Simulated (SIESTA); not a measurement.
**InTe under changes of volume**

One of the cells (29.218 Å³/atom); the others are scaled copies at fixed shape and fractional positions:

```xyz
2
Lattice="0.0000 3.0800 3.0800 3.0800 0.0000 3.0800 3.0800 3.0800 0.0000" Properties=species:S:1:pos:R:3 pbc="T T T"
Te    3.0800    3.0800    3.0800
In    0.0000    0.0000    0.0000
```

| Quantity | Value |
| --- | --- |
| Program | SIESTA 5.4.2 |
| Functional | PBE |
| Potentials or basis | PseudoDojo 0.4 standard (PBE files) |
| Basis | TZP (energy shift 0.01 Ry) |
| Grid cutoff | 500 Ry |
| Energy shift | 0.01 Ry |
| k mesh | 8 × 8 × 8 |
| Occupations | fermi-dirac, width 0.05 eV |
| Spin | no spin polarisation |

```tsv
volume (Å³/atom)	energy over the lowest point (meV/atom)	pressure (GPa)
27.465	81.61	7.6
28.049	?	?
28.634	36.42	4.9
29.218	21.10	3.6
29.802	10.92	2.5
30.387	3.63	1.5
30.971	0.00	0.5
```

Task: What does the run at 28.049 Å³/atom give?

Result: Energy over the lowest point 56.66 meV/atom; pressure 6.3 GPa.

Worked out: A Birch-Murnaghan fit of order 3 (a polynomial in V^(-2/3)) to the other rows has its minimum at 31.47 Å³/atom, just outside them, with B0 = V·E''(V) = 37 GPa and B' = 6.7. It gives 56.17 meV/atom at 28.049 Å³/atom, against the run's 56.66, and -dE/dV = 6.2 GPa, against 6.3.

Energies are extrapolated to zero smearing.

Caveats: semicore shells carry a single zeta, which can move pressures by several GPa and volumes by a few percent; the basis of atomic orbitals isn't converged, which shifts pressures, moduli and gaps.

Timing: 7 timed runs behind this (PBE single point; inputs of 2 atoms) took 26 to 28 s of wall time each (median 27 s), on one thread of Arm Neoverse V2. Launch command of the longest: `siesta < InTe.fdf > InTe.out 2>&1`. The hosts were shared with other jobs, which can slow a run.
